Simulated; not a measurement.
# FePt3 (Pm-3m): which magnetic order lies lowest

An exercise on one series of results from a longer session: the logs are not shown, and one member is left open.

Program: an electronic-structure code. Level of theory: DFT PBE, scalar-relativistic, plane waves, PAW. These are calculated values, not measurements.

2 further runs of the same task are left out: 1 that didn't finish, 1 set aside as unsound or not needed.

### Starting point

Symmetry: Pm-3m, No. 221, cubic system. Conventional cell: a = 3.912 Å, b = 3.912 Å, c = 3.912 Å, α = 90.00°, β = 90.00°, γ = 90.00°. Fe (site symmetry m-3m) is surrounded by 12 Pt at 2.77 Å. Pt (site symmetry 4/mmm) has 4 Fe at 2.77 Å and 8 Pt at 2.77 Å as nearest neighbours.

Coordinates:

```cif
data_structure
_symmetry_space_group_name_H-M 'Pm-3m'
_symmetry_Int_Tables_number 221
_cell_length_a 3.9116
_cell_length_b 3.9116
_cell_length_c 3.9116
_cell_angle_alpha 90.000
_cell_angle_beta 90.000
_cell_angle_gamma 90.000
_cell_volume 59.85
loop_
_atom_site_label
_atom_site_type_symbol
_atom_site_symmetry_multiplicity
_atom_site_Wyckoff_symbol
_atom_site_fract_x
_atom_site_fract_y
_atom_site_fract_z
_atom_site_occupancy
Fe1 Fe 1 a 0.00000 0.00000 0.00000 1
Pt1 Pt 3 c 0.00000 0.50000 0.50000 1
```

An earlier run at PBE left this cell at 14.962 Å³/atom and -0.06 GPa (10×10×10 mesh).

Set-up of the first run:

Contents of input.yaml:

```yaml
crystal:
  lattice:
    - [0.0, 3.9115762053, 3.9115762053]
    - [3.9115762053, 0.0, 3.9115762053]
    - [3.9115762053, 3.9115762053, 0.0]
  atoms:
    - { symbol: Fe, position: [0.0, 0.0, 0.0], spin: 2.5 }
    - { symbol: Pt, position: [0.5, 0.0, 0.0] }
    - { symbol: Pt, position: [0.0, 0.5, 0.0] }
    - { symbol: Pt, position: [0.0, 0.0, 0.5] }
    - { symbol: Fe, position: [0.5, 0.5, 0.5], spin: 2.5 }
    - { symbol: Pt, position: [1.0, 0.5, 0.5] }
    - { symbol: Pt, position: [0.5, 1.0, 0.5] }
    - { symbol: Pt, position: [0.5, 0.5, 1.0] }
basis:
  ecutwfc: 420
  ecutrho_ratio: 4
kpoints:
  mp_grid: { grid: [8, 8, 8] }
hamiltonian:
  xc: pbe
scf:
  occupations: { method: gaussian, width: 0.05 }
  lower_state_search: "off"
output:
  forces: true
  stress: true
  eigenvalues: true
  populations: true
magnetization:
  spin_polarized: true
```

Launch:

```sh
dft run input.yaml --threads 4 --pin off --max-ram 10240MiB --backend cpu --events-out ev --progress --plain --runs-dir out
```

Among the steps run: Ferromagnetic, larger cell; Antiferromagnetic, propagation vector (1/2, 1/2, 1/2); Antiferromagnetic, propagation vector (0, 1/2, 1/2); Antiferromagnetic, propagation vector (0, 0, 1/2); No spin polarisation.

One of the session's tables, all rows but one given; the rest of the session is left out.

It belongs to the step «The orders side by side». 

```
                                                order  above the lowest (meV/atom)  largest moment (μB)  pressure (GPa)
                                        ferromagnetic                            ?                    ?               ?
antiferromagnetic, propagation vector (1/2, 1/2, 1/2)                         20.1                 3.39            -0.2
  antiferromagnetic, propagation vector (0, 1/2, 1/2)                          0.0                 3.33            -1.0
    antiferromagnetic, propagation vector (0, 0, 1/2)                          0.5                 3.35            -0.9
                                 no spin polarisation                        311.5                 0.00            -8.7
```

Estimate the missing values for ferromagnetic.

The run gave: above the lowest (meV/atom): 18.7; largest moment (μB): 3.32; pressure (GPa): -0.1. In the column «above the lowest (meV/atom)» it lies between antiferromagnetic, propagation vector (0, 0, 1/2) (0.5) and antiferromagnetic, propagation vector (1/2, 1/2, 1/2) (20.1).

The first row is the run of the earlier session that started with parallel moments (-10512.5793 eV/atom).

Caveats from the session: Only these orders were tried, at zero temperature; the one found in experiment may not be among them.

Wall-clock times, where recorded: PBE single point (8 runs, 4 to 8 atoms), 1.4 to 28 s each; PBE cell relaxation (8 atoms), 2 min. They ran on 4 threads of AMD EPYC 7R43 (Zen 3). Each time covers all that its run computed. The hosts were shared, and the program was a development build.
